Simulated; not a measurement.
GaP: phonon heat capacity and phonon entropy against temperature

Results calculated with an electronic-structure code, not measured. Plane-wave density functional theory, PAW datasets, Gaussian smearing 0.05 eV: harmonic lattice thermodynamics at fixed volume from displacements in the supercell given; kB is Boltzmann's constant.

Structure of every row (space group F-43m, No. 216):
```
CELL_PARAMETERS angstrom
0.00000 2.71920 2.71920
2.71920 0.00000 2.71920
2.71920 2.71920 0.00000
ATOMIC_POSITIONS crystal
Ga 0.00000 0.00000 0.00000
P 0.75000 0.75000 0.75000
```

Settings of every row: paw set soft_2; functional PBEsol; spin treatment none; moment partition spheres; spin axis none; wave cutoff 420 eV; SCF start atoms; lower state search light; symmetry use detected; k mesh of unit cell 9x9x9; supercell 3x3x3.

Atom first moment, atom hubbard u: 0 on all atoms.

```
row  temperature (K)  phonon heat capacity (kB per atom)  phonon entropy (kB per atom)  phonon free energy (meV per atom)
  1              200                               2.265                         2.197                              29.01
  2              300                               2.623                         3.194                                5.6
  3              400                               2.776                         3.972                             -25.41
  4              500                               2.853                         4.601                             -62.44
  5              600                               2.896                         5.125                             -104.4
  6              700                                   ?                             ?                                  ?
  7              800                               2.941                         5.965                             -200.3
  8              900                               2.953                         6.312                            -253.23
  9             1000                               2.962                         6.624                            -308.99
```

Question: what phonon heat capacity and phonon entropy should row 6 give?

Worked fit of phonon heat capacity. At high temperature a harmonic heat capacity falls short of its limit by a term in 1/T², so take t = (100 K / T)². The shown rows have t = 0.25, 0.11111, 0.0625, 0.04, 0.02778, 0.01562, 0.01235, 0.01. Least squares give phonon heat capacity = 2.9985 − 3.7529 × t + 3.277 × t² kB per atom; a straight line predicts inner rows, each left out in turn, worse (root mean square 0.019 against 0.0013 kB per atom). The rows lie off it by 0.000, 0.001, -0.001, -0.001, -0.001, 0.000, 0.000, 0.001. The constant, 2.9985 kB per atom, is to be held against the harmonic limit of 3 k_B an atom. The withheld row has t = 0.02041, so the fit gives 2.9985 − 3.7529 × (0.02041) + 3.277 × (0.02041)² = 2.923 kB per atom.

The calculation gave 2.923 kB per atom. The fit meets it to the printed digit.

Worked fit of phonon entropy. Entropy rises as the heat capacity times the change of ln T, so take t = ln(T / 300 K). The shown rows have t = -0.4055, 0, 0.2877, 0.5108, 0.6931, 0.9808, 1.0986, 1.204. Least squares give phonon entropy = 3.2122 + 2.60692 × t + 0.19571 × t² kB per atom; a straight line predicts inner rows, each left out in turn, worse (root mean square 0.048 against 0.014 kB per atom). The rows lie off it by 0.010, -0.018, -0.006, 0.006, 0.012, 0.008, 0.000, -0.011 (root mean square 0.01 kB per atom), a smooth pattern that one more power would take up: the form is only approximate. The slope at t = 0, 2.61 kB per atom, estimates the heat capacity at 300 K. The withheld row has t = 0.8473, so the fit gives 3.2122 + 2.60692 × (0.8473) + 0.19571 × (0.8473)² = 5.562 kB per atom.

The calculation gave 5.574 kB per atom. The fit lies 0.012 kB per atom (0.27 % of the column's range) below it; its largest miss of a shown row is 0.018 kB per atom.

The other values of row 6: phonon free energy -150.55 meV per atom.

Timing: the PBEsol phonon run behind this took 3.7 min on 4 threads of Intel Xeon at 2.7 GHz, with a peak memory of 6 GiB. The command was `dft run input.yaml --threads 4 --pin off --max-ram 7168MiB --backend cpu --events-out ev --progress --plain --runs-dir out`. The host was shared, and the program was a development build.
